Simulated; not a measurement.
The system is SnS.

```
Sn S
1.0
     2.07400   -5.74000    0.00000
     2.07400    5.74000    0.00000
     0.00000    0.00000    4.17700
Sn S
2 2
Direct
  0.12000 0.88000 0.75000
  0.88000 0.12000 0.25000
  0.34900 0.65100 0.75000
  0.65100 0.34900 0.25000
```

Measurements of this composition are mostly on another form, of space group No. 62.

Base run:

```yaml
Program: an electronic-structure code
Functional: PBEsol
Potentials_or_basis: all-electron LAPW, scalar-relativistic
Cutoff: 224 eV (chosen from the basis error)
Basis_error_allowed: 0.001 eV/atom
k_mesh: 7 × 7 × 7
Occupations: fermi-dirac, width 0.05 eV
Spin: no spin polarisation
```

Its results: band gap on the k mesh 0.79 eV, indirect (least direct gap 0.91 eV); pressure -4.3 GPa; largest force 0.493 eV/Å.

Question: The run is repeated on the same cell with these changes: functional from PBEsol to LDA; basis error allowed from 0.001 eV/atom to 0.002 eV/atom. What comes out?

Answer: Band gap on the k mesh 0.81 eV, indirect (least direct gap 0.93 eV); pressure -5.7 GPa; largest force 0.569 eV/Å.

Caveats: spin-orbit coupling is left out, which moves the levels of the heavy elements; the cell was measured hot, at 905 K; an odd mesh through Γ misses points on the zone boundary, where band edges often lie (some runs); the mesh misses the band edges, which the band path finds closer together (some runs).

Wall times with 4 atoms in the input: PBEsol single point, 13 s on 2 threads of Intel Xeon 6975P-C (Granite Rapids); LDA band structure, 22 s on 2 threads of Arm Neoverse V2. Launch command: `dft run input.yaml --threads 2 --pin off --max-ram 8192MiB --backend cpu --events-out ev --progress --plain --runs-dir out`. The times give a sense of scale, and aren't a controlled comparison. The hosts were shared, and the program was a development build.
